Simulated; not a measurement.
# SrHg: what changed settings do

All trials start from this input:

```yaml
crystal:
  lattice:
    - [3.96299693, 0.0, 0.0]
    - [0.0, 3.96299693, 0.0]
    - [0.0, 0.0, 3.96299693]
  atoms:
    - { symbol: Sr, position: [0.5, 0.5, 0.5] }
    - { symbol: Hg, position: [0.0, 0.0, 0.0] }
basis:
  ecutwfc: 420
kpoints:
  mp_grid: { grid: [4, 4, 4] }
hamiltonian:
  xc: pbe
scf:
  occupations: { method: gaussian, width: 0.1 }
output:
  forces: true
  stress: true
  eigenvalues: true
```

Command:

```bash
dft run input.yaml --threads 1 --pin off --max-ram 1331MiB --backend cpu --events-out ev --progress --plain --runs-dir out
```

The run converges in 6 SCF iterations on 10 irreducible k-points: pressure 1.59 GPa, no gap.

Settings here are deliberately varied, not converged. Each trial's input is given as a difference from the reference's; energies are extrapolated to zero smearing where there is one, and pressure is positive in compression. Charged cells sit in a uniform background, and their pressures hang on that convention.

Trial 1:

```diff
 scf:
-  occupations: { method: gaussian, width: 0.1 }
+  occupations: { method: fermi_dirac, width: "300 K" }
```

The run converges in 6 SCF iterations on 10 irreducible k-points: energy 0.60 meV per atom above the reference, pressure 1.59 GPa, no gap.

Trial 2:

```diff
 crystal:
   atoms:
-    - { symbol: Hg, position: [0.0, 0.0, 0.0] }
+    - { symbol: Hg, position: [0.0, 0.0, 0.0], spin: 4.0 }
-basis:
-  ecutwfc: 420
+basis: {}
 hamiltonian:
+  dispersion: none
+  pseudopotentials: { kind: nc }
 scf:
+  lower_state_search: "off"
+  max_iter: 30
+  convergence: { dr2_threshold: "1e-4 eV" }
 output:
+  populations: true
+magnetization:
+  spin_polarized: true
+  magnetic_field: 10
```

The run converges in 16 SCF iterations on 10 irreducible k-points: at 925 eV, the cutoff that these potentials take when none is typed, pressure 1.61 GPa, no gap, cell moment 0.00 μB (in the typed magnetic field). It warns that the SCF threshold is loose for the forces; that the starting moments were lost; that the SCF threshold is loose for the stress.

Trial 3 (volume scaled):

```diff
 crystal:
   lattice:
-    - [3.96299693, 0.0, 0.0]
-    - [0.0, 3.96299693, 0.0]
-    - [0.0, 0.0, 3.96299693]
+    - [4.0659776562, 0.0, 0.0]
+    - [0.0, 4.0659776562, 0.0]
+    - [0.0, 0.0, 4.0659776562]
 basis:
-  ecutwfc: 420
+  precision: f64
 kpoints:
-  mp_grid: { grid: [4, 4, 4] }
+  mp_grid: { grid: [2, 2, 2], shift: [0, 0, 0.5] }
 hamiltonian:
+  pseudopotentials: { kind: nc }
 scf:
-  occupations: { method: gaussian, width: 0.1 }
+  occupations: { method: cold }
+  max_iter: 300
 output:
-  stress: true
+  stress: false
```

The run converges in 8 SCF iterations on 3 irreducible k-points: at 925 eV, the cutoff that these potentials take when none is typed, no gap. It warns that the mesh lowers the symmetry.

Trial 4 (volume scaled far):

```diff
 crystal:
   lattice:
-    - [3.96299693, 0.0, 0.0]
-    - [0.0, 3.96299693, 0.0]
-    - [0.0, 0.0, 3.96299693]
+    - [2.4965316264, 0.0, 0.0]
+    - [0.0, 2.4965316264, 0.0]
+    - [0.0, 0.0, 2.4965316264]
-basis:
-  ecutwfc: 420
+basis: {}
 scf:
+  max_iter: 99
+magnetization:
+  spin_polarized: true
```

The run converges in 13 SCF iterations on 10 irreducible k-points: energy 21.26 eV per atom above the reference, pressure 1043 GPa, no gap, cell moment 0.00 μB. It warns that no starting moments were given; that the state wasn't tested for a lower one.

Trial 5 (volume scaled):

```diff
 crystal:
   lattice:
-    - [3.96299693, 0.0, 0.0]
-    - [0.0, 3.96299693, 0.0]
-    - [0.0, 0.0, 3.96299693]
+    - [4.2916567178, 0.0, 0.0]
+    - [0.0, 4.2916567178, 0.0]
+    - [0.0, 0.0, 4.2916567178]
 scf:
-  occupations: { method: gaussian, width: 0.1 }
+  occupations: { method: fermi_dirac, width: "1000 K" }
+  max_iter: 80
+  convergence: { dr2_threshold: "1e-5 eV" }
```

The run converges in 6 SCF iterations on 10 irreducible k-points: energy 76.8 meV per atom above the reference, pressure -3.36 GPa, no gap. It warns that the SCF threshold is loose for the forces; that the SCF threshold is loose for the stress.

Trial 6 (atoms moved):

```diff
 crystal:
   atoms:
-    - { symbol: Sr, position: [0.5, 0.5, 0.5] }
-    - { symbol: Hg, position: [0.0, 0.0, 0.0] }
+    - { symbol: Sr, position: [0.5066369089, 0.5049230992, 0.4963710094] }
+    - { symbol: Hg, position: [-0.003959683, 0.0003225874, -0.0084286913] }
+total_charge: 0.5
 kpoints:
-  mp_grid: { grid: [4, 4, 4] }
+  mp_grid: { kspacing: 0.61 }
 scf:
-  occupations: { method: gaussian, width: 0.1 }
+  occupations: { method: fermi_dirac, width: 0.0063 }
+  n_extra_bands: 12
```

The run converges in 8 SCF iterations on 14 irreducible k-points: pressure 6.58 GPa (with the neutralising background of the charged cell), largest force 0.087 eV/Å, no gap.

Trial 7:

```diff
 basis:
-  ecutwfc: 420
+  ecutwfc: "27 Ry"
 hamiltonian:
-  xc: pbe
+  xc: lda
+  dispersion: d4
```

The run converges in 6 SCF iterations on 10 irreducible k-points: pressure -3.62 GPa, no gap. It warns that the cutoff lies under the recommended one, 420 eV for these potentials; that the dispersion damping is borrowed from another functional.

Trial 8:

```diff
+total_charge: 1
 hamiltonian:
+  dispersion: d4
```

The run converges in 8 SCF iterations on 10 irreducible k-points: pressure 7.99 GPa (with the neutralising background of the charged cell), no gap.

Trial 9:

```diff
 scf:
+  max_iter: 30
+  convergence: { dr2_threshold: "1e-10 eV" }
 output:
-  forces: true
-  stress: true
+  forces: false
+  stress: false
+magnetization:
+  spin_polarized: true
```

The run converges in 13 SCF iterations on 10 irreducible k-points: the reference's energy to 0.01 meV per atom, no gap, cell moment 0.00 μB. It warns that no starting moments were given.

Trial 10:

```diff
 basis:
-  ecutwfc: 420
+  ecutwfc: 60
 kpoints:
-  mp_grid: { grid: [4, 4, 4] }
+  mp_grid: { grid: [2, 5, 2], shift: [0.5, 0.5, 0.5] }
 scf:
+  max_iter: 96
+accuracy: high
```

The run converges in 12 SCF iterations on 3 irreducible k-points: energy 417 eV per atom above the reference, pressure -17.71 GPa (unreliable at so low a cutoff), gap on the sampled k-points 0.76 eV (the reference is a metal, so it comes from the sampling or the changed settings). It warns that the cutoff lies under the recommended one, 420 eV for these potentials; that the mesh lowers the symmetry.

Trial 11:

```diff
 scf:
-  occupations: { method: gaussian, width: 0.1 }
+  occupations: { method: methfessel_paxton }
+  mixing: { beta: 0.058, q_tf: 0.71 }
+  initial_density: { chi_scale: 0, normalization: atom }
+  self_checks: high
+  max_iter: 85
```

The run converges in 8 SCF iterations on 10 irreducible k-points: energy 0.92 meV per atom above the reference, pressure 1.60 GPa, no gap.

Trial 12:

```diff
 scf:
-  occupations: { method: gaussian, width: 0.1 }
+  occupations: { method: cold, width: 0.012 }
```

The run converges in 5 SCF iterations on 10 irreducible k-points: energy 1.68 meV per atom above the reference, pressure 1.58 GPa, no gap.

Wall times with 2 atoms in the input: LDA+D4 single point, 1.7 s; PBE single point (11 runs), 0.99 to 13 s each; PBE+D4 single point, 2.4 s. They ran on one thread (processor not recorded). The times give a sense of scale, and aren't a controlled comparison. The program was a development build.
